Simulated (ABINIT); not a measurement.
Set up this calculation in ABINIT 10.8.3 (patched build), as the native input.

```yaml
Task: band structure
Functional: LDA
Potentials_or_basis: JTH PAW LDA v2.0
Cutoff: 626 eV
k_mesh: 7 × 7 × 7
Occupations: fermi-dirac, width 0.05 eV
Spin: no spin polarisation
Fine-grid_cutoff: 1224.51 eV
```

CSO:

```
S O C
1.0
     2.60072   -3.62786    0.00000
     2.60072    3.62786    0.00000
    -0.93099    0.00000    4.14162
S O C
1 1 1
Cartesian
  0.6916 0.0000 4.1354
  3.6703 0.0000 1.8075
  2.7876 0.0000 1.0286
```

The cell comes from a database or a generator and needn't be the stable form of this composition.

These files were run (other wordings do the same):

run.abi

```
ndtset 2

pp_dirpath "./"
pseudos "S.LDA_PW-JTH.xml, O.LDA_PW-JTH.xml, C.LDA_PW-JTH.xml"

acell 8.4352724155 8.4352724155 8.021833635
rprim
     0.5826297867    -0.8127376770     0.0000000000
     0.5826297867     0.8127376770     0.0000000000
    -0.2193159575     0.0000000000     0.9756538888
ntypat 3
znucl 16 8 6
natom 3
typat 1 2 3
xred
     0.3116820000     0.3116820000     0.9985050000
     0.7837420000     0.7837420000     0.4364290000
     0.5803870000     0.5803870000     0.2483450000
chkprim 0
chksymtnons 0
tolsym 1.0e-6

ecut 23.0
pawecutdg 45.0
pawovlp -1

ixc 7

occopt 3
tsmear 0.00183747

nstep 100

iomode 3
prtwf 0
prteig 0
prtebands 0
enunit 1
prtden1 1

kptopt1 1
ngkpt1 7 7 7
nshiftk1 1
shiftk1 0.0 0.0 0.0
nband1 12
tolvrs1 1.0e-9

iscf2 -2
getden2 1
nband2 18
nbdbuf2 4
tolwfr2 1.0e-11
kptopt2 -6
ndivsm2 5
prteig2 1
kptbounds2
     0.0000000000     0.0000000000     0.0000000000
     0.3784767642     0.3784767642    -0.5459914049
     0.4364218653     0.4364218653    -0.4772406493
     0.3205316631     0.3205316631     0.3852578394
     0.0000000000     0.0000000000     0.5000000000
     0.5000000000    -0.5000000000     0.5000000000
     0.5635781347    -0.4364218653     0.4772406493
```

Potentials or basis: JTH PAW LDA v2.0.

The run is started by

```console
$ mpirun --bind-to none -np 4 abinit run.abi > log 2>&1
```

It gave:

The pressure is -2.3 GPa. The largest force is 1.331 eV/Å. The band gap on the k mesh is 4.76 eV, indirect (least direct gap 4.84 eV). The band gap along the path is 4.76 eV, indirect (least direct gap 4.84 eV).

Caveat: the atomic spheres overlap; forces of over 1 eV/Å show positions far from the minimum, so gaps and moduli don't describe the material at rest.

It took 47 s on 4 MPI ranks on Intel(R) Xeon(R) Platinum 8488C (Sapphire Rapids) (shared host), peak memory 0.48 GiB a rank.
